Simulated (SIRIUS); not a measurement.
Crystal: HfOs.

```
Os Hf
1.0
     3.23900    0.00000    0.00000
     0.00000    3.23900    0.00000
     0.00000    0.00000    3.23900
Os Hf
1 1
Direct
  0.50000 0.50000 0.50000
  0.00000 0.00000 0.00000
```

| Property | Result |
| --- | --- |
| Program | SIRIUS 7.10.0 |
| Task | single point |
| Functional | PBE |
| Potentials or basis | PseudoDojo 0.4.1 PBE standard (scalar relativistic) |
| Cutoff | 1030 eV |
| Density cutoff | 4119 eV |
| k mesh | 8 × 8 × 8 |
| Occupations | fermi-dirac, width 0.05 eV |
| Spin | no spin polarisation |

On this cell: pressure 4.3 GPa; largest force zero by symmetry; band gap on the k mesh none (metal or under the smearing width).

The same run follows on a disturbed copy (atoms moved at random, drawn with an rms of 0.05 Å):

```
Os Hf
1.0
     3.23900    0.00000    0.00000
     0.00000    3.23900    0.00000
     0.00000    0.00000    3.23900
Os Hf
1 1
Direct
  0.50224 0.49180 0.49271
  0.99492 0.99331 0.99091
```

Problem. What does the disturbed cell give?

Solution. The energy (extrapolated to zero smearing) moves by +1.3 meV/atom; pressure 4.4 GPa; largest force 0.212 eV/Å; band gap on the k mesh none (metal or under the smearing width).

Forces on the atoms (eV/Å):
```
Os  -0.202  0.042 -0.050
Hf   0.202 -0.042  0.050
```

Of two timed runs behind this (PBE single point; inputs of 2 atoms), the shorter took 62 s of wall time and the longer 7.4 min, on one thread of Arm Neoverse V1. The hosts were shared, so the times are rough.
